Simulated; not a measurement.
CeNi2As2:

```
Ce As Ni
1.0
    -2.00715    2.00715    5.04639
     2.00715   -2.00715    5.04639
     2.00715    2.00715   -5.04639
Ce As Ni
1 2 2
Direct
  0.00000 0.00000 0.00000
  0.36656 0.36656 0.00000
  0.63344 0.63344 0.00000
  0.75000 0.25000 0.50000
  0.25000 0.75000 0.50000
```

The cell is a database's computed one.

Below is the output of the program for this cell. Logs are shortened: lines on timing, memory, paths and dates and some standing lists are left out, and cuts for length are marked.

```text
Warning: RAYON_NUM_THREADS=2 ignored (pool sized by the plan → 2); use --threads N
Engine: dft, aarch64-unknown-linux-gnu
Pseudopotentials: kind: paw
Pseudopotential: Ce, paw, valence charge 12, recommended cutoff 420 eV (normal), Ce.paw
Pseudopotential: As, paw, valence charge 15, recommended cutoff 420 eV (normal), As.paw
Pseudopotential: Ni, paw, valence charge 18, recommended cutoff 420 eV (normal), Ni.paw
Functional definition: PBE
  parameter kappa = 0.804
  parameter beta = 0.06672455060314922
  exchange = pbe_x(kappa = kappa, mu = beta*pi^2/3)
  correlation = pbe_c(beta = beta)
Crystal: 5 atoms, lattice volume = 81.320 Å³
Basis set: ecut = 420 eV, 1621 PW (Γ), exchange–correlation on 80×80×80 points (8 copies of the dense FFT grid, shifted against one another)
Bands: 49, of which v1, the nominal top of the filled ones, is band 39 counted from 1 (38 counted from 0)
Symmetry: 8 space group operations
Space group: I-4m2 (ITA 119), of the structure as read, at distance tolerance 4.3e-5 Å
Magnetic group: BNS 119.315 (UNI 975), of the structure as read, at distance tolerance 4.3e-5 Å
k-points: 75 of 729 (time reversal used)
Non-local potential: Ce, projectors of the file, l = 0: 3, l = 1: 2, l = 2: 2, l = 3: 3
Non-local potential: As, projectors of the file, l = 0: 2, l = 1: 2, l = 2: 3, l = 3: 1
Non-local potential: Ni, projectors of the file, l = 0: 3, l = 1: 2, l = 2: 3, l = 3: 1
[... 39 lines left out ...]
Entropy (-TS):   -0.051606 eV (-10.321 meV/atom)
Fermi energy:    16.449763 eV
--- Per-component energies (eV) ---
  E_band       = -918.638508
  E_kinetic    = 1154.937039
  E_local      = -12529.424361  (includes V_loc(G=0)·N_el)
  E_nonlocal   = -101.894433
  E_hartree    = 5879.938819
  E_xc         = -555.715306
  E_vxc        = -631.249433  (∫ρ·V_xc dr)
  E_paw        = -12419.377923  (= ΣΔE_a)
  E_vpaw       = -570.880935  (= ΣTr[D̂ρ^β])
  E_aug_tail   = 0.001100  (compensation charges beyond the density's cutoff)
  E_ewald      = -9399.633153
  E_smearing   = -0.051606  (= −TS)
  E_closure    = 0.000000  (closes the sum)
  Σ components = -27971.219824   (vs F -27971.219824, Δ=0.00e0)
--- Forces (eV/Å), atoms counted from 1 ---
  atom   1  Ce     0.00000000    -0.00000000     0.00000000
  atom   2  As    -0.00000000     0.00000000     0.48114858
  atom   3  As     0.00000000    -0.00000000    -0.48114858
  atom   4  Ni    -0.00000000     0.00000000     0.00000000
  atom   5  Ni     0.00000000    -0.00000000    -0.00000000
  max |Σ_I F_I| component: 8.33e-17 eV/Å
--- Stress (GPa, compression-positive) ---
        5.150391      -0.000000       0.000000
       -0.000000       5.150391       0.000000
        0.000000       0.000000       4.322326
  P = ⅓ Tr σ = 4.8744 GPa (48.744 kbar)
--- Band table (eV; the first three rows and the last of 150) ---
  k-point 0 ↑: bands = ["-86.8491", "-86.8454", "-47.3239", "-47.3189", "-47.2603", "-47.2603", "-47.2351", "-47.2351", "-19.6069", "-19.5750", "-19.5750", "-19.5607", "-19.5607", "-19.5575", "-19.4986", "-19.4984", "-19.4910", "-19.4870", "-18.2882", "-1.2309", "-0.9953", "-0.9953", "2.8523", "5.8582", "9.6058", "12.4278", "12.4278", "12.7986", "12.7986", "13.2351", "13.3761", "14.3737", "14.5780", "14.7929", "14.7929", "14.9277", "15.3161", "15.5353", "16.2353", "16.2353", "16.6419", "16.6814", "16.6840", "16.8418", "16.8418", "18.0076", "18.0076", "19.2667", "19.8381"]
  k-point 1 ↑: bands = ["-86.8489", "-86.8456", "-47.3236", "-47.3192", "-47.2607", "-47.2571", "-47.2384", "-47.2348", "-19.6068", "-19.5758", "-19.5751", "-19.5609", "-19.5605", "-19.5574", "-19.4984", "-19.4981", "-19.4911", "-19.4872", "-18.2814", "-1.2116", "-1.0952", "-1.0385", "3.1064", "5.7784", "9.8006", "11.9968", "12.2724", "12.4541", "12.9227", "13.3707", "13.4718", "14.3895", "14.5477", "14.7184", "14.7385", "14.8000", "15.3302", "15.6317", "16.0151", "16.3939", "16.6881", "16.7048", "16.7068", "16.8266", "16.8308", "17.2612", "18.3487", "19.3619", "19.5688"]
  k-point 2 ↑: bands = ["-86.8483", "-86.8461", "-47.3228", "-47.3199", "-47.2616", "-47.2489", "-47.2467", "-47.2341", "-19.6067", "-19.5775", "-19.5753", "-19.5614", "-19.5601", "-19.5570", "-19.4980", "-19.4973", "-19.4916", "-19.4877", "-18.2644", "-1.2690", "-1.1667", "-1.1461", "3.6355", "5.6388", "9.9857", "11.3108", "11.5580", "12.5516", "13.1095", "13.5785", "13.6121", "14.3316", "14.3777", "14.5855", "14.6179", "14.6218", "15.3844", "15.7091", "15.7851", "16.5834", "16.6960", "16.7022", "16.7758", "16.7767", "16.7854", "16.9267", "19.0471", "19.3385", "19.4273"]
  k-point 74 ↓: bands = ["-86.8440", "-86.8405", "-47.3154", "-47.3107", "-47.2565", "-47.2564", "-47.2327", "-47.2327", "-19.6075", "-19.5767", "-19.5763", "-19.5583", "-19.5581", "-19.5560", "-19.5002", "-19.4969", "-19.4894", "-19.4891", "-18.0987", "-1.2381", "-0.9282", "-0.8401", "4.0976", "4.3815", "11.0347", "12.2246", "12.3527", "12.4341", "12.6418", "13.0714", "13.4243", "13.8560", "14.8381", "14.8831", "15.0146", "15.6424", "15.7842", "16.4501", "16.5481", "16.6257", "16.8663", "16.8818", "17.0388", "17.2274", "17.2835", "17.3271", "18.2167", "18.2307", "18.9013"]
```

Q: What input gives this log?

A: Single point with PBE, collinear spin, antiferromagnetic start. The files as run (others can give the same):

input.yaml
```yaml
crystal:
  lattice:
    - [-2.0071461965, 2.0071461965, 5.046394377]
    - [2.0071461965, -2.0071461965, 5.046394377]
    - [2.0071461965, 2.0071461965, -5.046394377]
  atoms:
    - { symbol: Ce, position: [0.0, 0.0, 0.0], spin: 1.0 }
    - { symbol: As, position: [0.36656116, 0.36656116, 0.0] }
    - { symbol: As, position: [0.63343884, 0.63343884, 0.0] }
    - { symbol: Ni, position: [0.75, 0.25, 0.5], spin: -1.0 }
    - { symbol: Ni, position: [0.25, 0.75, 0.5], spin: 1.0 }
hamiltonian:
  xc: pbe
  pseudopotentials: { kind: paw }
magnetization:
  spin_polarized: true
kpoints:
  mp_grid: { grid: [9, 9, 9] }
scf:
  occupations: { method: fermi_dirac, width: 0.05 }
output:
  forces: true
  stress: true
  eigenvalues: true
  write_density: true
  write_potential: true
  elf: true
  volumetric_format: npy
```

Potentials or basis: built-in PAW.
Run with:
```console
$ dft run input.yaml --threads 2 --pin off --max-ram 5632MiB --backend cpu --events-out ev --progress --plain --runs-dir out
```

Caveat: the magnetic or orbital state may not be the lowest; spin-orbit coupling is left out, which moves the levels of the heavy elements; without U or exact exchange the f levels are misplaced, which can close gaps and shift moments and volumes.

Run time: the PBE single point behind this (5 atoms in its input) took 1.8 min of wall time on 2 threads of Arm Neoverse V1, with a peak memory of 0.72 GiB. The host was shared, and the program was a development build.
